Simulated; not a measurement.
**What DFT gives for ZrAl3**

```
Al Zr
1.0
     0.00000    4.04583    0.00000
     4.04583    0.00000    0.00000
     2.02291    2.02291   -8.72683
Al Zr
6 2
Cartesian
  0.0000 2.0229 0.0000
  2.0229 0.0000 0.0000
  2.0229 4.0458 -4.3634
  4.0458 2.0229 -4.3634
  2.0229 2.0229 -2.1800
  4.0458 4.0458 -6.5469
  2.0229 2.0229 -6.6481
  4.0458 4.0458 -2.0787
```

The numbers come from plane-wave PAW DFT: PBE, no spin polarisation, 420 eV, 9×9×9 Γ-centred k points, fermi-dirac occupations (width 0.1 eV). Nothing was relaxed.

Metal or insulator?

It is a metal, with about 2.3 states/eV a cell as the mean within 0.25 eV of the Fermi level, mostly Zr d (57 %) and Al p (32 %).

Which atom feels the largest force, and which way?

The largest is on Zr7 (and as large on other atoms): 0.07 eV/Å, components (0.00, 0.00, -0.07). It makes 92° with the line to a nearest neighbour, Al6 at 2.86 Å.

What is the formation energy?

-0.48 eV an atom against the elements' usual phases (free molecules for gases, crystals otherwise, with no correction for O₂ or N₂), so it is bound against them; other compounds may still compete. Relaxing would lower it.

What does the stress say?

The pressure is -2.2 GPa (compression positive), so with the atoms held at these fractions the cell would first shrink.

Give the Bader charges.

Bader charges in e: Zr +0.74, Al -0.30 to -0.21. In the mean Zr gives up most and Al takes most.

Origin: a database entry at a rescaled volume.

The run behind this (8 atoms in its input) took 71 s of wall time on one thread (processor not recorded). The program was a development build.
